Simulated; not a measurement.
Runs of the program on EuMg2Sb2. It takes space group P-3m1 (No. 164, trigonal). Conventional cell: a = 4.695 Å, b = 4.695 Å, c = 7.724 Å, α = 90.00°, β = 90.00°, γ = 120.00°. Eu (site symmetry -3m) is surrounded by 6 Sb at 3.34 Å. Sb (site symmetry 3m) has 4 Mg at 2.86 to 2.92 Å as nearest neighbours. Mg (site symmetry 3m) has 4 Sb at 2.86 to 2.92 Å as nearest neighbours.

```tsv
task	level	cell	cutoff (eV)	points for each segment of the path	gap on the mesh (eV)	pressure (GPa)	moment (μB)	relaxed volume (Å³/atom)	largest force (eV/Å)
band structure	PBE	as given	420	14	none	(b)	7.00	-	0.13
band structure	r2SCAN	as given	500	14	(c)	0.1	7.00	-	0.03
band structure	LDA	as given	420	14	none	(a)	7.00	-	(d)
relaxation of cell and atoms	LDA	relaxed	420	-	none	0.0	6.99	27.30	-
relaxation of cell and atoms	PBEsol	relaxed	420	-	none	0.0	7.00	28.33	-
band structure	PBEsol	as given	420	14	none	-1.3	7.00	-	0.19
```

Alike in all rows: potentials or basis built-in PAW; spin collinear, ferromagnetic start; k mesh 7 × 7 × 4; smearing fermi-dirac 0.05 eV.

**Question.** Estimate the missing entries.

**Answer.** (a) -2.8; (b) 0.4; (c) 0.13; (d) 0.15.

Caveats: spin-orbit coupling is left out, which moves the levels of the heavy elements; a cell with one magnetic atom can't hold antiferromagnetic order, which such compounds often take; without U or exact exchange the f levels are misplaced, which can close gaps and shift moments and volumes; the PAW data sets come from PBE, with cores solved anew for the run's functional, which leaves a small shift of forces and pressure (some runs); the plane-wave basis is chosen anew once the cell has moved, so the energies of steps on either side of that aren't comparable (some runs); the magnetic or orbital state may not be the lowest (some runs); the k mesh misses the band edges, so the gap on the mesh is wider than the one along the path (some runs).

A k mesh can miss the band edges, and the runs leave out spin-orbit coupling on Eu, Sb.

A gap of «none» marks a metal or a gap under the smearing width.

Wall times with 5 atoms in the input: PBEsol band structure, 35 s; PBE band structure, 36 s; LDA band structure, 49 s; PBEsol cell relaxation, 65 s; LDA cell relaxation, 74 s; r2SCAN band structure, 96 s. They ran on 2 threads of Arm Neoverse V2. Launch command: `dft run input.yaml --threads 2 --pin off --max-ram 5632MiB --backend cpu --events-out ev --progress --plain --runs-dir out`. This isn't a like-for-like benchmark. The hosts were shared with other jobs. The program was a development build.
